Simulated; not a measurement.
A run of the program is set up as follows.

File input:

```
crystal:
  lattice:
    - [3.067, 0.0, 0.0]
    - [0.0, 3.067, 0.0]
    - [0.0, 0.0, 3.067]
  atoms:
    - { symbol: Ru, position: [0.0, 0.0, 0.0] }
    - { symbol: Ti, position: [0.5, 0.5, 0.5] }
hamiltonian:
  xc: { exchange: pbesol, correlation: pbesol, exx: { coeff: 0.25 } }
  pseudopotentials: { kind: paw }
kpoints:
  mp_grid: { grid: [5, 5, 5] }
scf:
  occupations: { method: fermi_dirac, width: 0.05 }
output:
  forces: true
  stress: true
  eigenvalues: true
```

Problem. What does it give for the band gap on the k mesh?

Solution. 0.73 eV, indirect (least direct gap 1.58 eV).

Problem. What does it give for the pressure?

Solution. -7.0 GPa.

Caveat: odd divisions of the mesh miss points on the zone boundary, where band edges often lie, so the gap on the mesh can be too wide; the PAW data sets come from PBE, with cores solved anew for the run's functional, which leaves a small shift of forces and pressure; the thresholds are loose for stress. A k mesh can miss the band edges.

A run of the PBEsol0 single point behind this (2 atoms in its input) took 48 s (wall time) on 2 threads of AMD EPYC (Zen 3), with a peak memory of 0.85 GiB. The host was shared, and the program was a development build.
